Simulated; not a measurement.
TiPd:

```xyz
2
Lattice="3.1800 0.0000 0.0000 0.0000 3.1800 0.0000 0.0000 0.0000 3.1800" Properties=species:S:1:pos:R:3 pbc="T T T"
Pd    0.0000    0.0000    0.0000
Ti    1.5900    1.5900    1.5900
```

Base run:

| Property | Result |
| --- | --- |
| Program | unnamed code |
| Functional | PBEsol |
| Potentials or basis | all-electron LAPW, relativistic spinors |
| Cutoff | 255 eV |
| Density cutoff | 1021 eV |
| Basis error allowed | 0.001 eV/atom |
| k mesh | 6 × 6 × 6 |
| Occupations | fermi-dirac, width 0.05 eV |
| Spin | spin-orbit coupling, no magnetisation |

Its results: pressure -7.3 GPa.

**Question.** The run is repeated on the same cell with these changes: functional from PBEsol to LDA. What comes out?

**Answer.** Pressure -11.9 GPa.

LDA binds more tightly than PBEsol, so the same cell stands under less pressure.

Caveats: the k mesh is thin for a metal, which can move the energy by tens of meV per atom.

Not every run made on this cell is shown here.

Wall-clock times with 2 atoms in the input: LDA band structure with spin-orbit coupling, 73 s on one thread of Arm Neoverse V2; PBEsol band structure with spin-orbit coupling, 1.9 min on one thread of Arm Neoverse V1. Each time covers all that its run computed. The hosts were shared, and the program was a development build.
